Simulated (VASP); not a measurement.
## CuPd (Skaergaardite) under changes of volume

One of the cells (13.605 Å³/atom); the others are scaled copies at fixed shape and fractional positions:

```
CELL_PARAMETERS angstrom
3.00779 0.00000 0.00000
0.00000 3.00779 0.00000
0.00000 0.00000 3.00779
ATOMIC_POSITIONS crystal
Pd 0.50000 0.50000 0.50000
Cu 0.00000 0.00000 0.00000
```

```yaml
Program: VASP 6.6.1
Functional: PBEsol
Potentials_or_basis: VASP PAW PBE potentials, release 64 (Pd, Cu)
Cutoff: 520 eV
k_mesh: 9 × 9 × 9
Occupations: fermi-dirac, width 0.05 eV
Spin: no spin polarisation
```

```csv
volume (Å³/atom),energy over the lowest point (meV/atom),pressure (GPa)
12.538,10.49,7.5
12.805,1.77,3.0
13.072,0.00,-0.8
13.605,14.00,-7.3
13.872,?,?
14.139,46.82,-12.3
```

**Question.** What does the run at 13.872 Å³/atom give?

**Answer.** Energy over the lowest point 28.35 meV/atom; pressure -10.0 GPa.

Worked out: A Birch-Murnaghan fit of order 3 (a polynomial in V^(-2/3)) to the other rows has its minimum at 13.01 Å³/atom with B0 = V·E''(V) = 184 GPa and B' = 5.4. It gives 28.36 meV/atom at 13.872 Å³/atom, against the run's 28.35, and -dE/dV = -9.9 GPa, against -10.0.

Energies are extrapolated to zero smearing.

Caveats: the PAW data sets were made with another functional, which shifts forces and pressure a little.

Cost: 6 timed runs behind this (PBEsol equation of state; inputs of 2 atoms) took 14 to 18 s of wall time each (median 17 s), on one MPI rank of AMD EPYC 7R13 (Zen 3). Launch command: `mpirun -np 1 vasp_std > vasp.out`. The hosts were shared, so the times are rough.
